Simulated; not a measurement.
# WO₂: a line through an energy map

Aim: follow the energy of WO2 (P4_2/mnm, No. 136; 6 atoms in the cell) along one coordinate, c/a of the conventional cell at fixed volume, with the other held at shift of O3 along [1 1 0] = 0.119 Å.

Program: an electronic-structure code. Level of theory: DFT PBE, scalar-relativistic, plane waves, PAW. These are calculated values, not measurements.

40 further runs of the same task are left out: 40 set aside as unsound or not needed.

## (1) The system as given

Symmetry: P4_2/mnm, No. 136, tetragonal system. The conventional cell has a = 4.998 Å, b = 4.998 Å, c = 2.700 Å, α = 90.00°, β = 90.00°, γ = 90.00°. Around W (site symmetry mmm) lie 6 O at 1.98 to 2.06 Å. O (site symmetry m2m) has 3 W at 1.98 to 2.06 Å as nearest neighbours.

As a file:

```
W O
1.0
     4.99763    0.00000    0.00000
     0.00000    4.99763    0.00000
     0.00000    0.00000    2.69964
W O
2 4
Direct
  0.00000 0.00000 0.00000
  0.50000 0.50000 0.50000
  0.28043 0.28043 0.00000
  0.21957 0.78043 0.50000
  0.71957 0.71957 0.00000
  0.78043 0.21957 0.50000
```

It is the result of an earlier relaxation at this level (volume 11.24 Å³/atom; gap on the mesh: none (metal)).

## (2) What is varied

Atoms count from 1 in the order of the input.

The energy is mapped over a free internal coordinate and the cell.

The axes are (1) shift of O3 along [1 1 0], its symmetry partners moved as symmetry demands (measured in the relaxed cell): 9 values from −0.238 Å; (2) c/a of the conventional cell at fixed volume: 9 values from 0.470 to 0.610.

Nothing else is relaxed (all other coordinates fixed). Energies count from the relaxed crystal. Points are written as (first, second).

## (3) The run at (0.119 Å, 0.470)

input.yaml reads:

```yaml
crystal:
  lattice:
    - [5.2349427254, 0.0, 0.0]
    - [0.0, 5.2349427254, 0.0]
    - [0.0, 0.0, 2.4604230809]
  atoms:
    - { symbol: W, position: [0.0, 0.0, 0.0] }
    - { symbol: W, position: [0.5, 0.5, 0.5] }
    - { symbol: O, position: [0.2972714699, 0.2972714699, 0.0] }
    - { symbol: O, position: [0.2027285301, 0.7972714699, 0.5] }
    - { symbol: O, position: [0.7027285301, 0.7027285301, 0.0] }
    - { symbol: O, position: [0.7972714699, 0.2027285301, 0.5] }
basis:
  ecutwfc: 520.0
kpoints:
  mp_grid: { grid: [8, 8, 14] }
hamiltonian:
  xc: pbe
  pseudopotentials: { kind: paw, paw: { folder: soft_1 } }
scf:
  occupations: { method: gaussian, width: 0.15 }
output:
  forces: true
  stress: true
  eigenvalues: true
```

Started as:

```console
dft run input.yaml --threads 4 --pin off --max-ram 8192MiB --backend cpu --events-out ev --progress --plain --runs-dir out
```

The program printed, cut to the lines that bear on the results:

```text
Warning: RAYON_NUM_THREADS=4 ignored (pool sized by the plan → 4); use --threads N
[...]
Pseudopotentials: kind: paw
Pseudopotential: W, paw, valence charge 14, recommended cutoff 420 eV (normal), <dir>
Pseudopotential: O, paw, valence charge 6, recommended cutoff 420 eV (normal), <dir>
Functional definition: PBE
[...]
Crystal: 6 atoms, lattice volume = 67.427 Å³
Basis set: ecut = 520 eV, 1853 PW (Γ), exchange–correlation on 80×80×40 points (8 copies of the dense FFT grid, shifted against one another)
Bands: 32, of which v1, the nominal top of the filled ones, is band 26 counted from 1 (25 counted from 0)
Symmetry: 16 space group operations
Space group: P42/mnm (ITA 136), of the structure as read, at distance tolerance 4.1e-5 Å
k-points: 120 of 896
[...]
SCF iter   1: F=—  HF=-23041.914333 eV  |F-HF|=—  |Δ(HF+E_count)|=         —  Δρ=9.81e-2  dr2=5.90e0  ethr=3.10e-3  ⟨swp⟩=5.5  Hψ=15909  notcnv=0
[...]
SCF iter   7: F=-23040.466020 eV  HF=-23040.466020 eV  |F-HF|=1.32e-8  |Δ(HF+E_count)|=   1.08e-6  Δρ=5.93e-6  dr2=8.77e-9  ethr=1.92e-10  ⟨swp⟩=9.6  Hψ=18900  notcnv=0
[...]
SCF converged after 7 iterations
Free energy (F): -23040.466020 eV
[...]
E sigma→0 (E₀):  -23040.462552 eV
Entropy (-TS):   -0.006936 eV (-1.156 meV/atom)
Fermi energy:    13.954303 eV
[...]
--- Forces (eV/Å), atoms counted from 1 ---
  atom   1  W      0.00000000    -0.00000000     0.00000000
  atom   2  W      0.00000000     0.00000000     0.00000000
  atom   3  O     -2.89466315    -2.89466315     0.00000000
  atom   4  O      2.89466315    -2.89466315     0.00000000
  atom   5  O      2.89466315     2.89466315     0.00000000
  atom   6  O     -2.89466315     2.89466315     0.00000000
[...]
--- Stress (GPa, compression-positive) ---
       -1.786677       0.000000       0.000000
        0.000000      -1.786677       0.000000
        0.000000       0.000000      70.033660
  P = ⅓ Tr σ = 22.1534 GPa (221.534 kbar)
--- Band table (eV; the first three rows and the last of 120) ---
[...]
```

Run time: 9.2 s. Hardware: 4 threads of Arm Neoverse N1, shared host; peak memory 0.54 GiB.

That is 398 meV/atom from the zero.

## (4) Grid point (0.119 Å, 0.487)

Changes to input.yaml since step 3:

```diff
@@ -2,5 +2,5 @@
   lattice:
-    - [5.2349427254, 0.0, 0.0]
-    - [0.0, 5.2349427254, 0.0]
-    - [0.0, 0.0, 2.4604230809]
+    - [5.171537527, 0.0, 0.0]
+    - [0.0, 5.171537527, 0.0]
+    - [0.0, 0.0, 2.5211245444]
   atoms:
```

Started as:

```console
dft run input.yaml --threads 4 --pin off --max-ram 8192MiB --backend cpu --events-out ev --progress --plain --runs-dir out
```

The program printed, cut to the lines that bear on the results:

```text
[...]
SCF converged after 7 iterations
Free energy (F): -23041.107985 eV
[...]
E sigma→0 (E₀):  -23041.102180 eV
Entropy (-TS):   -0.011610 eV (-1.935 meV/atom)
Fermi energy:    14.061227 eV
[...]
--- Forces (eV/Å), atoms counted from 1 ---
  atom   1  W      0.00000000    -0.00000000     0.00000000
  atom   2  W     -0.00000000    -0.00000000    -0.00000000
  atom   3  O     -2.84018680    -2.84018680    -0.00000000
  atom   4  O      2.84018680    -2.84018680     0.00000000
  atom   5  O      2.84018680     2.84018680     0.00000000
  atom   6  O     -2.84018680     2.84018680    -0.00000000
[...]
--- Stress (GPa, compression-positive) ---
        0.409695      -0.000000       0.000000
       -0.000000       0.409695       0.000000
        0.000000       0.000000      54.235299
  P = ⅓ Tr σ = 18.3516 GPa (183.516 kbar)
--- Band table (eV; the first three rows and the last of 120) ---
[...]
```

Run time: 8.8 s. Hardware: 4 threads of Arm Neoverse N1, shared host; peak memory 0.54 GiB.

Energy on the map's scale: 291 meV/atom.

## (5) Point (0.119 Å, 0.505)

Changes to input.yaml since step 4:

```diff
@@ -2,5 +2,5 @@
   lattice:
-    - [5.171537527, 0.0, 0.0]
-    - [0.0, 5.171537527, 0.0]
-    - [0.0, 0.0, 2.5211245444]
+    - [5.1107593398, 0.0, 0.0]
+    - [0.0, 5.1107593398, 0.0]
+    - [0.0, 0.0, 2.5814445425]
   atoms:
```

Started as:

```console
dft run input.yaml --threads 4 --pin off --max-ram 8192MiB --backend cpu --events-out ev --progress --plain --runs-dir out
```

The program printed, cut to the lines that bear on the results:

```text
Warning: RAYON_NUM_THREADS=4 ignored (pool sized by the plan → 4); use --threads N
[...]
Pseudopotentials: kind: paw
Pseudopotential: W, paw, valence charge 14, recommended cutoff 420 eV (normal), <dir>
Pseudopotential: O, paw, valence charge 6, recommended cutoff 420 eV (normal), <dir>
Functional definition: PBE
[...]
Crystal: 6 atoms, lattice volume = 67.427 Å³
Basis set: ecut = 520 eV, 1861 PW (Γ), exchange–correlation on 80×80×40 points (8 copies of the dense FFT grid, shifted against one another)
Bands: 32, of which v1, the nominal top of the filled ones, is band 26 counted from 1 (25 counted from 0)
Symmetry: 16 space group operations
Space group: P42/mnm (ITA 136), of the structure as read, at distance tolerance 4.1e-5 Å
k-points: 120 of 896
[...]
SCF iter   1: F=—  HF=-23042.766687 eV  |F-HF|=—  |Δ(HF+E_count)|=         —  Δρ=9.37e-2  dr2=5.44e0  ethr=3.10e-3  ⟨swp⟩=5.3  Hψ=16041  notcnv=0
[...]
SCF iter   8: F=-23041.566959 eV  HF=-23041.566959 eV  |F-HF|=1.66e-8  |Δ(HF+E_count)|=   2.32e-6  Δρ=8.69e-6  dr2=3.76e-8  ethr=1.92e-10  ⟨swp⟩=7.2  Hψ=19013  notcnv=0
[...]
SCF converged after 8 iterations
Free energy (F): -23041.566959 eV
[...]
E sigma→0 (E₀):  -23041.559407 eV
Entropy (-TS):   -0.015103 eV (-2.517 meV/atom)
Fermi energy:    14.165724 eV
[...]
--- Forces (eV/Å), atoms counted from 1 ---
  atom   1  W      0.00000000    -0.00000000     0.00000000
  atom   2  W      0.00000000     0.00000000     0.00000000
  atom   3  O     -2.72170612    -2.72170612     0.00000000
  atom   4  O      2.72170612    -2.72170612     0.00000000
  atom   5  O      2.72170612     2.72170612     0.00000000
  atom   6  O     -2.72170612     2.72170612     0.00000000
[...]
--- Stress (GPa, compression-positive) ---
        2.305636       0.000000       0.000000
        0.000000       2.305636       0.000000
        0.000000       0.000000      41.073725
  P = ⅓ Tr σ = 15.2283 GPa (152.283 kbar)
--- Band table (eV; the first three rows and the last of 120) ---
[...]
```

Wall time 9.6 s (4 threads of Arm Neoverse N1, shared host); peak memory 0.54 GiB.

On the map this point reads 215 meV/atom.

## (6) Point (0.119 Å, 0.540)

Changes to input.yaml since step 5:

```diff
@@ -2,5 +2,5 @@
   lattice:
-    - [5.1107593398, 0.0, 0.0]
-    - [0.0, 5.1107593398, 0.0]
-    - [0.0, 0.0, 2.5814445425]
+    - [4.9976300697, 0.0, 0.0]
+    - [0.0, 4.9976300697, 0.0]
+    - [0.0, 0.0, 2.6996374828]
   atoms:
```

Started as:

```console
dft run input.yaml --threads 4 --pin off --max-ram 8192MiB --backend cpu --events-out ev --progress --plain --runs-dir out
```

The program printed, cut to the lines that bear on the results:

```text
[...]
SCF converged after 8 iterations
Free energy (F): -23042.066999 eV
[...]
E sigma→0 (E₀):  -23042.056528 eV
Entropy (-TS):   -0.020943 eV (-3.491 meV/atom)
Fermi energy:    14.355477 eV
[...]
--- Forces (eV/Å), atoms counted from 1 ---
  atom   1  W      0.00000000    -0.00000000     0.00000000
  atom   2  W      0.00000000     0.00000000     0.00000000
  atom   3  O     -2.34187616    -2.34187616     0.00000000
  atom   4  O      2.34187616    -2.34187616     0.00000000
  atom   5  O      2.34187616     2.34187616     0.00000000
  atom   6  O     -2.34187616     2.34187616     0.00000000
[...]
--- Stress (GPa, compression-positive) ---
        5.521318       0.000000       0.000000
        0.000000       5.521318       0.000000
        0.000000       0.000000      20.879665
  P = ⅓ Tr σ = 10.6408 GPa (106.408 kbar)
--- Band table (eV; the first three rows and the last of 120) ---
[...]
```

It took 10 s on 4 threads of Arm Neoverse N1, shared host; peak memory 0.54 GiB.

That is 131 meV/atom from the zero.

## (7) The run at (0.119 Å, 0.558)

Changes to input.yaml since step 6:

```diff
@@ -2,5 +2,5 @@
   lattice:
-    - [4.9976300697, 0.0, 0.0]
-    - [0.0, 4.9976300697, 0.0]
-    - [0.0, 0.0, 2.6996374828]
+    - [4.9447499982, 0.0, 0.0]
+    - [0.0, 4.9447499982, 0.0]
+    - [0.0, 0.0, 2.757687074]
   atoms:
```

Started as:

```console
dft run input.yaml --threads 4 --pin off --max-ram 8192MiB --backend cpu --events-out ev --progress --plain --runs-dir out
```

The program printed, cut to the lines that bear on the results:

```text
Warning: RAYON_NUM_THREADS=4 ignored (pool sized by the plan → 4); use --threads N
[...]
Pseudopotentials: kind: paw
Pseudopotential: W, paw, valence charge 14, recommended cutoff 420 eV (normal), <dir>
Pseudopotential: O, paw, valence charge 6, recommended cutoff 420 eV (normal), <dir>
Functional definition: PBE
[...]
Crystal: 6 atoms, lattice volume = 67.427 Å³
Basis set: ecut = 520 eV, 1791 PW (Γ), exchange–correlation on 80×80×48 points (8 copies of the dense FFT grid, shifted against one another)
Bands: 32, of which v1, the nominal top of the filled ones, is band 26 counted from 1 (25 counted from 0)
Symmetry: 16 space group operations
Space group: P42/mnm (ITA 136), of the structure as read, at distance tolerance 4.1e-5 Å
k-points: 120 of 896
[...]
SCF iter   1: F=—  HF=-23043.095869 eV  |F-HF|=—  |Δ(HF+E_count)|=         —  Δρ=8.77e-2  dr2=4.77e0  ethr=3.10e-3  ⟨swp⟩=5.2  Hψ=16037  notcnv=0
[...]
SCF iter   8: F=-23042.163278 eV  HF=-23042.163278 eV  |F-HF|=1.59e-8  |Δ(HF+E_count)|=   1.04e-6  Δρ=7.05e-6  dr2=2.02e-8  ethr=1.92e-10  ⟨swp⟩=8.8  Hψ=17800  notcnv=0
[...]
SCF converged after 8 iterations
Free energy (F): -23042.163278 eV
[...]
E sigma→0 (E₀):  -23042.150192 eV
Entropy (-TS):   -0.026171 eV (-4.362 meV/atom)
Fermi energy:    14.434020 eV
[...]
--- Forces (eV/Å), atoms counted from 1 ---
  atom   1  W      0.00000000    -0.00000000     0.00000000
  atom   2  W      0.00000000     0.00000000     0.00000000
  atom   3  O     -2.09534470    -2.09534470     0.00000000
  atom   4  O      2.09534470    -2.09534470     0.00000000
  atom   5  O      2.09534470     2.09534470     0.00000000
  atom   6  O     -2.09534470     2.09534470     0.00000000
[...]
--- Stress (GPa, compression-positive) ---
        6.883124       0.000000       0.000000
        0.000000       6.883124       0.000000
        0.000000       0.000000      13.266096
  P = ⅓ Tr σ = 9.0108 GPa (90.108 kbar)
--- Band table (eV; the first three rows and the last of 120) ---
[...]
```

It took 9.7 s on 4 threads of Arm Neoverse N1, shared host; peak memory 0.54 GiB.

That is 115 meV/atom from the zero.

## (8) Point (0.119 Å, 0.575)

Changes to input.yaml since step 7:

```diff
@@ -2,5 +2,5 @@
   lattice:
-    - [4.9447499982, 0.0, 0.0]
-    - [0.0, 4.9447499982, 0.0]
-    - [0.0, 0.0, 2.757687074]
+    - [4.8938023948, 0.0, 0.0]
+    - [0.0, 4.8938023948, 0.0]
+    - [0.0, 0.0, 2.8154045177]
   atoms:
```

Started as:

```console
dft run input.yaml --threads 4 --pin off --max-ram 8192MiB --backend cpu --events-out ev --progress --plain --runs-dir out
```

The program printed, cut to the lines that bear on the results:

```text
[...]
SCF converged after 8 iterations
Free energy (F): -23042.185428 eV
[...]
E sigma→0 (E₀):  -23042.170240 eV
Entropy (-TS):   -0.030377 eV (-5.063 meV/atom)
Fermi energy:    14.505704 eV
[...]
--- Forces (eV/Å), atoms counted from 1 ---
  atom   1  W      0.00000000    -0.00000000     0.00000000
  atom   2  W      0.00000000     0.00000000     0.00000000
  atom   3  O     -1.81287992    -1.81287992     0.00000000
  atom   4  O      1.81287992    -1.81287992     0.00000000
  atom   5  O      1.81287992     1.81287992     0.00000000
  atom   6  O     -1.81287992     1.81287992     0.00000000
[...]
--- Stress (GPa, compression-positive) ---
        8.101510       0.000000       0.000000
        0.000000       8.101510       0.000000
        0.000000       0.000000       6.961752
  P = ⅓ Tr σ = 7.7216 GPa (77.216 kbar)
--- Band table (eV; the first three rows and the last of 120) ---
[...]
```

It took 10 s on 4 threads of Arm Neoverse N1, shared host; peak memory 0.54 GiB.

On the map this point reads 111 meV/atom.

## (9) Point (0.119 Å, 0.610)

Changes to input.yaml since step 8:

```diff
@@ -2,5 +2,5 @@
   lattice:
-    - [4.8938023948, 0.0, 0.0]
-    - [0.0, 4.8938023948, 0.0]
-    - [0.0, 0.0, 2.8154045177]
+    - [4.7981414346, 0.0, 0.0]
+    - [0.0, 4.7981414346, 0.0]
+    - [0.0, 0.0, 2.9287855317]
   atoms:
```

Started as:

```console
dft run input.yaml --threads 4 --pin off --max-ram 8192MiB --backend cpu --events-out ev --progress --plain --runs-dir out
```

The program printed, cut to the lines that bear on the results:

```text
Warning: RAYON_NUM_THREADS=4 ignored (pool sized by the plan → 4); use --threads N
[...]
Pseudopotentials: kind: paw
Pseudopotential: W, paw, valence charge 14, recommended cutoff 420 eV (normal), <dir>
Pseudopotential: O, paw, valence charge 6, recommended cutoff 420 eV (normal), <dir>
Functional definition: PBE
[...]
Crystal: 6 atoms, lattice volume = 67.427 Å³
Basis set: ecut = 520 eV, 1819 PW (Γ), exchange–correlation on 72×72×48 points (8 copies of the dense FFT grid, shifted against one another)
Bands: 32, of which v1, the nominal top of the filled ones, is band 26 counted from 1 (25 counted from 0)
Symmetry: 16 space group operations
Space group: P42/mnm (ITA 136), of the structure as read, at distance tolerance 4.1e-5 Å
k-points: 120 of 896
[...]
SCF iter   1: F=—  HF=-23042.881361 eV  |F-HF|=—  |Δ(HF+E_count)|=         —  Δρ=8.53e-2  dr2=4.46e0  ethr=3.10e-3  ⟨swp⟩=5.2  Hψ=15942  notcnv=0
[...]
SCF iter   8: F=-23042.061281 eV  HF=-23042.061281 eV  |F-HF|=2.56e-8  |Δ(HF+E_count)|=   1.18e-6  Δρ=8.17e-6  dr2=2.88e-8  ethr=1.92e-10  ⟨swp⟩=5.5  Hψ=17501  notcnv=0
[...]
SCF converged after 8 iterations
Free energy (F): -23042.061281 eV
[...]
E sigma→0 (E₀):  -23042.042648 eV
Entropy (-TS):   -0.037266 eV (-6.211 meV/atom)
Fermi energy:    14.616604 eV
[...]
--- Forces (eV/Å), atoms counted from 1 ---
  atom   1  W      0.00000000    -0.00000000     0.00000000
  atom   2  W      0.00000000    -0.00000000     0.00000000
  atom   3  O     -1.16550872    -1.16550872     0.00000000
  atom   4  O      1.16550872    -1.16550872     0.00000000
  atom   5  O      1.16550872     1.16550872     0.00000000
  atom   6  O     -1.16550872     1.16550872     0.00000000
[...]
--- Stress (GPa, compression-positive) ---
       10.479586       0.000000       0.000000
        0.000000      10.479586       0.000000
        0.000000       0.000000      -2.837241
  P = ⅓ Tr σ = 6.0406 GPa (60.406 kbar)
--- Band table (eV; the first three rows and the last of 120) ---
[...]
```

Run time: 9.6 s. Hardware: 4 threads of Arm Neoverse N1, shared host; peak memory 0.53 GiB.

On the map this point reads 132 meV/atom.

## (10) What came out

| c/a of the conventional cell at fixed volume | step | energy (meV/atom) | slope (meV/atom per unit) | pressure (GPa) | largest force on an atom (eV/Å) |
| --- | --- | --- | --- | --- | --- |
| 0.470 | 3 | 398 | −7145 | 22.2 | 4.09 |
| 0.487 | 4 | 291 | −5163 | 18.4 | 4.02 |
| 0.505 | 5 | 215 | −3589 | 15.2 | 3.85 |
| 0.523 | – | 163 | −2336 | 12.7 | 3.61 |
| 0.540 | 6 | 131 | −1329 | 10.6 | 3.31 |
| 0.558 | 7 | 115 | −535 | 9.0 | 2.96 |
| 0.575 | 8 | 111 | 93 | 7.7 | 2.56 |
| 0.593 | – | 118 | 608 | 6.7 | 2.12 |
| 0.610 | 9 | 132 | 1020 | 6.0 | 1.65 |

Energies count from the relaxed crystal. Rows without a step come from runs not printed here or follow by symmetry. Slopes come from the forces (and the stress, where the cell changes), not from differences of energies.

In words: The lowest point of the line is at 0.575, 111 meV/atom from the zero. Energies and slopes round the minimum, fitted together, put the minimum at 0.5725, with a curvature of about 33000 meV/atom per (unit)². The highest point computed, at 0.470, lies 287 meV/atom above the lowest. This is one cut through a surface in two coordinates; the map's lowest point lies off it. A rigid map gives upper bounds: relaxing the other coordinates can only lower a point. The runs treat W without spin-orbit coupling. Spin polarisation is off in the runs that give these values; a magnetic solution could lie lower.
